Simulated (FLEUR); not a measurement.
# HgSe (F-43m) in FLEUR: a series of runs

The runs below take HgSe through band structure, with PBE.

All numbers are computed with FLEUR MaX-R8.1 (patched build s14); they aren't measurements. Logs are shortened: lines on timing, memory, paths and dates and some standing lists are left out, and cuts for length are marked.

**1. The crystal as given**

Symmetry: F-43m, No. 216, cubic system. The conventional cell has a = 6.078 Å, b = 6.078 Å, c = 6.078 Å, α = 90.00°, β = 90.00°, γ = 90.00°. Hg (site symmetry -43m) has 4 Se at 2.63 Å as nearest neighbours. Se (site symmetry -43m) has 4 Hg at 2.63 Å as nearest neighbours.

**2. Band structure, PBE**

Contents of inp.xml:

```xml
<?xml version="1.0" encoding="UTF-8" standalone="no"?>
<fleurInput fleurInputVersion="0.39">
   <comment>
      HgSe                                                                                                
   </comment>
   <calculationSetup>
      <cutoffs Kmax="3.8" Gmax="11.8" GmaxXC="11.8" numbands="0"/>
      <scfLoop itmax="60" minDistance="0.00001" maxIterBroyd="15" imix="Anderson" alpha="0.05" precondParam="0.0" spinf="2.0"/>
      <coreElectrons ctail="T" frcor="F" kcrel="0" coretail_lmax="0"/>
      <xcFunctional name="pbe" relativisticCorrections="F"/>
      <magnetism jspins="1"/>
      <soc l_soc="F" theta="0.0" phi="0.0" spav="F"/>
      <expertModes spex="0" secvar="F"/>
      <geometryOptimization l_f="F" forcealpha="1.0" forcemix="BFGS" epsdisp="0.00001" epsforce="0.00001"/>
      <ldaU l_linMix="F" mixParam="0.05" spinf="1.0"/>
   </calculationSetup>
   <cell>
      <bzIntegration valenceElectrons="36.0" mode="hist" fermiSmearingEnergy="0.00183747">
         <kPointListSelection listName="default-1"/>
         <!-- k-points included here -->
         <xi:include xmlns:xi="http://www.w3.org/2001/XInclude" href="kpts.xml"> </xi:include>
      </bzIntegration>
[... 30 lines left out ...]
            <valenceConfig>(3d3/2) (3d5/2) (4s1/2) (4p1/2) (4p3/2)</valenceConfig>
            <stateOccupation state="(4p1/2)" spinUp="0.666667" spinDown="0.666667"/>
            <stateOccupation state="(4p3/2)" spinUp="1.333333" spinDown="1.333333"/>
         </electronConfig>
         <energyParameters s="4" p="4" d="4" f="4"/>
         <lo type="SCLO" l="2" n="3" eDeriv="0"/>
         <lo type="SCLO" l="0" n="4" eDeriv="2"/>
         <lo type="SCLO" l="1" n="4" eDeriv="2"/>
         <lo type="SCLO" l="3" n="4" eDeriv="2"/>
      </species>
   </atomSpecies>
   <atomGroups>
      <atomGroup species="Mercury (Hg)">
         <relPos label="                   1">.0000000000 .0000000000 .0000000000</relPos>
         <force calculate="T" relaxXYZ="TTT"/>
      </atomGroup>
      <atomGroup species="Selenium (Se)">
         <relPos label="                   2">-1.000/4.000 -1.000/4.000 -1.000/4.000</relPos>
         <force calculate="T" relaxXYZ="TTT"/>
      </atomGroup>
   </atomGroups>
   <output dos="F" band="F" slice="F">
      <checks vchk="F" cdinf="F"/>
      <bandDOS minEnergy="-.5*Htr" maxEnergy="0.5*Htr" sigma="0.015" storeEVData="T"/>
      <vacuumDOS vacdos="F" integ="F" star="F" nstars="0" locx1="0.0" locy1="0.0" locx2="0.0" locy2="0.0" nstm="0" tworkf="0.0"/>
      <unfoldingBand unfoldBand="F" supercellX="1" supercellY="1" supercellZ="1"/>
      <plotting iplot="0" polar="F">
         <plot TwoD="T" vec1="  1.0  0.0  0.0" vec2="  0.0  1.0  0.0" vec3="  0.0  0.0  1.0" zero="  0.0  0.0  0.0" file="plot"/>
      </plotting>
      <chargeDensitySlicing numkpt="0" minEigenval="0.0" maxEigenval="0.0" nnne="0" pallst="F"/>
      <specialOutput eonly="F"/>
      <magneticCircularDichroism mcd="F" energyLo="-10.0" energyUp="0.0"/>
   </output>
  <!-- We include the file relax.xml here to enable relaxations (see documentation) -->
  <xi:include xmlns:xi="http://www.w3.org/2001/XInclude" href="relax.xml"> <xi:fallback/> </xi:include>
</fleurInput>
```

Contents of crystal.txt:

```
HgSe
&input cartesian=F /
0.0000000000  3.0390000000  3.0390000000
3.0390000000  0.0000000000  3.0390000000
3.0390000000  3.0390000000  0.0000000000
1.8897261246
1.0 1.0 1.0

2
80 0.0000000000  0.0000000000  0.0000000000
34 0.7500000000  0.7500000000  0.7500000000

&kpt div1=8 div2=8 div3=8 gamma=T /
```

Contents of inp.xml (bands):

```
<?xml version="1.0" encoding="UTF-8" standalone="no"?>
<fleurInput fleurInputVersion="0.39">
   <comment>
      HgSe                                                                                                
   </comment>
   <calculationSetup>
      <cutoffs Kmax="3.8" Gmax="11.8" GmaxXC="11.8" numbands="0"/>
      <scfLoop itmax="60" minDistance="0.00001" maxIterBroyd="15" imix="Anderson" alpha="0.05" precondParam="0.0" spinf="2.0"/>
      <coreElectrons ctail="T" frcor="F" kcrel="0" coretail_lmax="0"/>
      <xcFunctional name="pbe" relativisticCorrections="F"/>
      <magnetism jspins="1"/>
      <soc l_soc="F" theta="0.0" phi="0.0" spav="F"/>
      <expertModes spex="0" secvar="F"/>
      <geometryOptimization l_f="F" forcealpha="1.0" forcemix="BFGS" epsdisp="0.00001" epsforce="0.00001"/>
      <ldaU l_linMix="F" mixParam="0.05" spinf="1.0"/>
   </calculationSetup>
   <cell>
      <bzIntegration valenceElectrons="36.0" mode="hist" fermiSmearingEnergy="0.00183747">
         <kPointListSelection listName="path-1"/>
         <!-- k-points included here -->
         <xi:include xmlns:xi="http://www.w3.org/2001/XInclude" href="kpts.xml"> </xi:include>
      </bzIntegration>
      <!-- symmetry operations included here -->
[... 29 lines left out ...]
            <valenceConfig>(3d3/2) (3d5/2) (4s1/2) (4p1/2) (4p3/2)</valenceConfig>
            <stateOccupation state="(4p1/2)" spinUp="0.666667" spinDown="0.666667"/>
            <stateOccupation state="(4p3/2)" spinUp="1.333333" spinDown="1.333333"/>
         </electronConfig>
         <energyParameters s="4" p="4" d="4" f="4"/>
         <lo type="SCLO" l="2" n="3" eDeriv="0"/>
         <lo type="SCLO" l="0" n="4" eDeriv="2"/>
         <lo type="SCLO" l="1" n="4" eDeriv="2"/>
         <lo type="SCLO" l="3" n="4" eDeriv="2"/>
      </species>
   </atomSpecies>
   <atomGroups>
      <atomGroup species="Mercury (Hg)">
         <relPos label="                   1">.0000000000 .0000000000 .0000000000</relPos>
         <force calculate="T" relaxXYZ="TTT"/>
      </atomGroup>
      <atomGroup species="Selenium (Se)">
         <relPos label="                   2">-1.000/4.000 -1.000/4.000 -1.000/4.000</relPos>
         <force calculate="T" relaxXYZ="TTT"/>
      </atomGroup>
   </atomGroups>
   <output dos="F" band="T" slice="F">
      <checks vchk="F" cdinf="F"/>
      <bandDOS minEnergy="-.5*Htr" maxEnergy="0.5*Htr" sigma="0.015" storeEVData="T"/>
      <vacuumDOS vacdos="F" integ="F" star="F" nstars="0" locx1="0.0" locy1="0.0" locx2="0.0" locy2="0.0" nstm="0" tworkf="0.0"/>
      <unfoldingBand unfoldBand="F" supercellX="1" supercellY="1" supercellZ="1"/>
      <plotting iplot="0" polar="F">
         <plot TwoD="T" vec1="  1.0  0.0  0.0" vec2="  0.0  1.0  0.0" vec3="  0.0  0.0  1.0" zero="  0.0  0.0  0.0" file="plot"/>
      </plotting>
      <chargeDensitySlicing numkpt="0" minEigenval="0.0" maxEigenval="0.0" nnne="0" pallst="F"/>
      <specialOutput eonly="F"/>
      <magneticCircularDichroism mcd="F" energyLo="-10.0" energyUp="0.0"/>
   </output>
  <!-- We include the file relax.xml here to enable relaxations (see documentation) -->
  <xi:include xmlns:xi="http://www.w3.org/2001/XInclude" href="relax.xml"> <xi:fallback/> </xi:include>
</fleurInput>
```

Potentials or basis: all-electron, FLAPW.

Command:

```sh
$ inpgen -f crystal.txt -profile fastHighL
$ # inp.xml edited to the form shown
$ fleur
$ fleur   # second run, on inp.xml (bands)
```

The program printed:

```text
Welcome to FLEUR        (www.flapw.de)
      MaX-Release 8.1          (www.max-centre.eu)

 ========== k-point set info ==========
 Selected k-point list: default-1
 k-point list type: mesh
 8 x 8 x 8
 Number of k points: 29

 ------------Calculation Setup---------------------------
 Number of OMP-threads    :            1
 Number of basis functions:          433
 Approximate size of matrices (H+S) per k-point:         0.006 GB
 --------------------------------------------------------
 Iteration:     1   Distance:       8.63425396 me/bohr^3
 Iteration:     2   Distance:       7.94185134 me/bohr^3
 Iteration:     3   Distance:       4.44730651 me/bohr^3
 Iteration:     4   Distance:       1.22861440 me/bohr^3
 Iteration:     5   Distance:       0.98073784 me/bohr^3
 Iteration:     6   Distance:       0.16616052 me/bohr^3
 Iteration:     7   Distance:       0.06661112 me/bohr^3
 Iteration:     8   Distance:       0.05093262 me/bohr^3
 Iteration:     9   Distance:       0.00746278 me/bohr^3
 Iteration:    10   Distance:       0.00661222 me/bohr^3
 Iteration:    11   Distance:       0.00181599 me/bohr^3
 Iteration:    12   Distance:       0.00020248 me/bohr^3
 Iteration:    13   Distance:       0.00016143 me/bohr^3
 Iteration:    14   Distance:       0.00002091 me/bohr^3
 Iteration:    15   Distance:       0.00000193 me/bohr^3

 ********************************************************************
 Run finished successfully
 Stop message:
   all done
 ********************************************************************
```

output (bands):

```text
Welcome to FLEUR        (www.flapw.de)
      MaX-Release 8.1          (www.max-centre.eu)

 ========== k-point set info ==========
 Selected k-point list: path-1
 k-point list type: path
 Number of k points: 60

 ------------Calculation Setup---------------------------
 Number of OMP-threads    :            1
 Number of basis functions:          433
 Approximate size of matrices (H+S) per k-point:         0.006 GB
 --------------------------------------------------------
 Fermi energy correction for metals:
 Fermi energy in bands.* files may not be consistent with last density.
 Please correct it manually (e.g. in band.gnu file).

 Note: Band structure data (together with different weights) is also stored in the banddos.hdf file.
       A convenient way of extracting and plotting the data from that file is by making use of the

 ********************************************************************
 Run finished successfully
 Stop message:
   Charge density postprocessing done.
 ********************************************************************
```

out.xml (last iteration):

```text
<iteration numberForCurrentRun="   15" overallNumber="   15">
         <energyParameters units="Htr">
            <atomicEP atomType="1" spin="1" branch="6s" branchLowest="-4.01" branchHighest="1.59" value="-0.0567180649"/>
            <atomicEP atomType="1" spin="1" branch="6p" branchLowest="-2.09" branchHighest="2.69" value="0.1204157734"/>
            <atomicEP atomType="1" spin="1" branch="5d" branchLowest="-12.47" branchHighest="0.21" value="-0.0422239878"/>
            <atomicEP atomType="1" spin="1" branch="5f" branchLowest="-3.20" branchHighest="2.54" value="0.4182111316"/>
            <loAtomicEP atomType="1" spin="1" branch="5s" branchLowest="-27.89" branchHighest="-4.01" value="-4.0201896909"/>
            <loAtomicEP atomType="1" spin="1" branch="5p" branchLowest="-20.82" branchHighest="-2.09" value="-2.1467486973"/>
            <loAtomicEP atomType="1" spin="1" branch="5p" branchLowest="-20.82" branchHighest="-2.09" value="-2.1467486973"/>
            <loAtomicEP atomType="1" spin="1" branch="5d" branchLowest="-12.47" branchHighest="0.21" value="-0.0670936266"/>
            <loAtomicEP atomType="1" spin="1" branch="5f" branchLowest="-3.20" branchHighest="2.54" value="0.4181993774"/>
            <atomicEP atomType="2" spin="1" branch="4s" branchLowest="-7.45" branchHighest="0.29" value="-0.2980767569"/>
            <atomicEP atomType="2" spin="1" branch="4p" branchLowest="-5.22" branchHighest="0.98" value="0.0361574200"/>
            <atomicEP atomType="2" spin="1" branch="4d" branchLowest="-1.55" branchHighest="2.16" value="0.2984848051"/>
            <atomicEP atomType="2" spin="1" branch="4f" branchLowest="-9.99" branchHighest="3.10" value="0.4647222660"/>
            <loAtomicEP atomType="2" spin="1" branch="3d" branchLowest="-9.99" branchHighest="-1.55" value="-1.5567761415"/>
            <loAtomicEP atomType="2" spin="1" branch="4s" branchLowest="-7.45" branchHighest="0.29" value="-0.2980767569"/>
            <loAtomicEP atomType="2" spin="1" branch="4p" branchLowest="-5.22" branchHighest="0.98" value="0.0332843922"/>
            <loAtomicEP atomType="2" spin="1" branch="4f" branchLowest="-9.99" branchHighest="3.10" value="0.4647208988"/>
         </energyParameters>
         <eigenvalues>
            <eigenvaluesAt spin="1" ikpt="1" k_x="0.00000000" k_y="0.00000000" k_z="0.00000000">
                      -4.0201556406       -2.1232032531       -2.1232032531       -2.1232032531       -1.5566248928
                      -1.5566248928       -1.5566248928       -1.5564885730       -1.5564885730       -0.3072943275
                      -0.0755025444       -0.0755025444       -0.0755025444       -0.0478286214       -0.0478286214
                       0.1537002893        0.1882242577        0.1882242577        0.1882242577        0.3901131468
                       0.3901131468        0.3901131468        0.5012501422        0.6058619713        0.6058619713
                       0.6242633477        0.6242633477        0.6242633477
            </eigenvaluesAt>
            <eigenvaluesAt spin="1" ikpt="2" k_x="0.00000000" k_y="0.00000000" k_z="0.12500000">
                      -4.0201550151       -2.1232019657       -2.1231996735       -2.1231996735       -1.5566213052
[... 31 lines left out ...]
            <spinDependentCharge spin="1" total="36.0000000" interstitial="4.1684869" mtSpheres="31.8315131"/>
            <totalCharge value="36.0000000000"/>
         </valenceDensity>
         <coreStates atomType="     1" atomicNumber=" 80" spin="1" kinEnergy="  22430.1823527631" eigValSum=" -12096.8502439612" lostElectrons=" 0.000232">
            <state n="1" l="0" j="0.5" energy="-3051.6938337244" weight="1.0000000000"/>
            <state n="2" l="0" j="0.5" energy="-540.1521727637" weight="1.0000000000"/>
            <state n="2" l="1" j="0.5" energy="-518.1364122232" weight="1.0000000000"/>
            <state n="2" l="1" j="1.5" energy="-446.5435029747" weight="2.0000000000"/>
            <state n="3" l="0" j="0.5" energy="-127.9314925946" weight="1.0000000000"/>
            <state n="3" l="1" j="0.5" energy="-118.0378201488" weight="1.0000000000"/>
[... 8 lines left out ...]
            <state n="4" l="3" j="2.5" energy="-3.2931981884" weight="3.0000000000"/>
            <state n="4" l="3" j="3.5" energy="-3.1390383207" weight="4.0000000000"/>
         </coreStates>
         <coreStates atomType="     2" atomicNumber=" 34" spin="1" kinEnergy="   2279.9407006887" eigValSum="  -1390.7965655217" lostElectrons=" 0.000112">
            <state n="1" l="0" j="0.5" energy="-459.0072848582" weight="1.0000000000"/>
            <state n="2" l="0" j="0.5" energy="-58.6402219792" weight="1.0000000000"/>
            <state n="2" l="1" j="0.5" energy="-52.5639691074" weight="1.0000000000"/>
            <state n="2" l="1" j="1.5" energy="-51.0292868565" weight="2.0000000000"/>
            <state n="3" l="0" j="0.5" energy="-7.4481675527" weight="1.0000000000"/>
            <state n="3" l="1" j="0.5" energy="-5.3705206165" weight="1.0000000000"/>
            <state n="3" l="1" j="1.5" energy="-5.1547724670" weight="2.0000000000"/>
         </coreStates>
         <allElectronCharges>
            <spinDependentCharge spin="1" total="114.0000000" interstitial="4.1688291" mtSpheres="109.8311709"/>
            <totalCharge value="113.9999999997"/>
         </allElectronCharges>
         <totalEnergy                                    value="   -22092.0845060069" units="Htr">
            <sumOfEigenvalues                            value="   -13524.5777507801">
               <coreElectrons value="-13487.6468094829"/>
               <valenceElectrons value="-36.9309412972"/>
            </sumOfEigenvalues>
            <densityCoulombPotentialIntegral value="-38100.0312851676"/>
            <densityEffectivePotentialIntegral value="-38703.8076257440"/>
            <chargeDenXCDenIntegral value="-461.8280466489"/>
            <FockExchangeEnergyValence value="0.0000000000"/>
            <FockExchangeEnergyCore value="0.0000000000"/>
            <atomTypeDependentContributions atomType="1">
               <electronNucleiInteractionDifferentMTs value="24773.8599282862"/>
               <MadelungTerm value="-45.1617937074"/>
            </atomTypeDependentContributions>
            <atomTypeDependentContributions atomType="2">
               <electronNucleiInteractionDifferentMTs value="2924.4851575542"/>
               <MadelungTerm value="-15.9638121903"/>
            </atomTypeDependentContributions>
            <tkbTimesEntropy value="0.0000221002"/>
            <freeEnergy value="-22092.0845281071"/>
            <extrapolationTo0K value="-22092.0845170570"/>
         </totalEnergy>
         <densityConvergence units="me/bohr^3">
            <chargeDensity spin="1" distance="0.0000019295"/>
         </densityConvergence>
      </iteration>
```

Run time: 29 s. Hardware: 1 thread of Intel Xeon 6975P-C (Granite Rapids), shared host; peak memory 0.05 GiB.

What came out:

* Free energy: -601156.2451 eV
* Band gap along the path: none (metal or under the smearing width)
* Valence electrons inside the program's atomic spheres: Hg 17.63; Se 14.20 (radii Hg 2.3, Se 2.3 bohr)

Levels at the corners of the path, in eV from the Fermi level:
| point | band 15 | band 16 | band 17 | band 18 | band 19 | band 20 | band 21 | band 22 |
| --- | --- | --- | --- | --- | --- | --- | --- | --- |
| Γ | -6.48 | -0.99 | -0.06 | -0.06 | -0.06 | 5.44 | 5.44 | 5.44 |
| X | -6.11 | -5.15 | -2.37 | -2.37 | 2.73 | 2.95 | 8.40 | 9.81 |
| W | -5.86 | -5.37 | -2.81 | -2.48 | 3.57 | 5.08 | 6.04 | 7.41 |
| K | -5.95 | -5.32 | -2.95 | -1.95 | 2.88 | 4.43 | 7.90 | 8.17 |
| Γ | -6.48 | -0.99 | -0.06 | -0.06 | -0.06 | 5.44 | 5.44 | 5.44 |
| L | -6.15 | -5.59 | -1.03 | -1.03 | 1.06 | 6.21 | 6.21 | 6.94 |
| U | -5.95 | -5.32 | -2.95 | -1.95 | 2.88 | 4.43 | 7.90 | 8.17 |
| W | -5.86 | -5.37 | -2.81 | -2.48 | 3.57 | 5.08 | 6.04 | 7.41 |
| L | -6.15 | -5.59 | -1.03 | -1.03 | 1.06 | 6.21 | 6.21 | 6.94 |
| K | -5.95 | -5.32 | -2.95 | -1.95 | 2.88 | 4.43 | 7.90 | 8.17 |
| U | -5.95 | -5.32 | -2.95 | -1.95 | 2.88 | 4.43 | 7.90 | 8.17 |
| X | -6.11 | -5.15 | -2.37 | -2.37 | 2.73 | 2.95 | 8.40 | 9.81 |

Core levels (eV from the Fermi level):
```tsv
atom	levels
1 Hg	1s1/2 -83046.0, 2s1/2 -14703.5, 2p1/2 -14104.4, 2p3/2 -12156.2, 3s1/2 -3486.4, 3p1/2 -3217.1, 3p3/2 -2785.6, 4s1/2 -764.1, 3d3/2 -2341.1, 3d5/2 -2248.6, 4p1/2 -648.7, 4p3/2 -544.5, 4d3/2 -356.4, 4d5/2 -336.9, 4f5/2 -94.8, 4f7/2 -90.6
2 Se	1s1/2 -12495.4, 2s1/2 -1600.9, 2p1/2 -1435.5, 2p3/2 -1393.8, 3s1/2 -207.9, 3p1/2 -151.3, 3p3/2 -145.4
```

Caveat: spin-orbit coupling is left out, which moves the levels of the heavy elements.

(Part 1 of 2 ends here.)
